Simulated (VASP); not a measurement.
Al2Pt, 3 atoms in the cell. The structure is cubic, space group Fm-3m (No. 225). Conventional cell: a = 5.991 Å, b = 5.991 Å, c = 5.991 Å, α = 90.00°, β = 90.00°, γ = 90.00°. Al (site symmetry -43m) is surrounded by 4 Pt at 2.59 Å. Around Pt (site symmetry m-3m) lie 8 Al at 2.59 Å.  The cell isn't the ideal one: In replaced by Al, lengths x 0.940, strained and moved within the space group.

| Property | Result |
| --- | --- |
| Program | VASP 6.6.1 |
| Task | single point |
| Functional | PBE |
| Potentials or basis | VASP PAW PBE potentials, release 64 (Al, Pt) |
| Cutoff | 520 eV |
| k mesh | 6 × 6 × 6 |
| Occupations | gaussian, width 0.1 eV |
| Spin | no spin polarisation |
| Dipole correction | no |
| Further INCAR settings | ALGO = Normal; EDIFF = 1e-06; NBANDS = 15 |

Potentials or basis: VASP PAW PBE potentials, release 64 (Al, Pt).

Command:

```sh
$ cat potpaw_PBE.64/Al/POTCAR potpaw_PBE.64/Pt/POTCAR > POTCAR
$ mpirun -np 1 vasp_std > vasp.out
```

Hardware: 1 thread of Intel(R) Xeon(R) 6975P-C (Granite Rapids) (shared host).

Task: Estimate the wall time of this run.

Result: It took 6.8 s on 1 thread of Intel(R) Xeon(R) 6975P-C (Granite Rapids), with other jobs on the host, peak memory 0.17 GiB. Counts: scf iterations 13, k points 16.
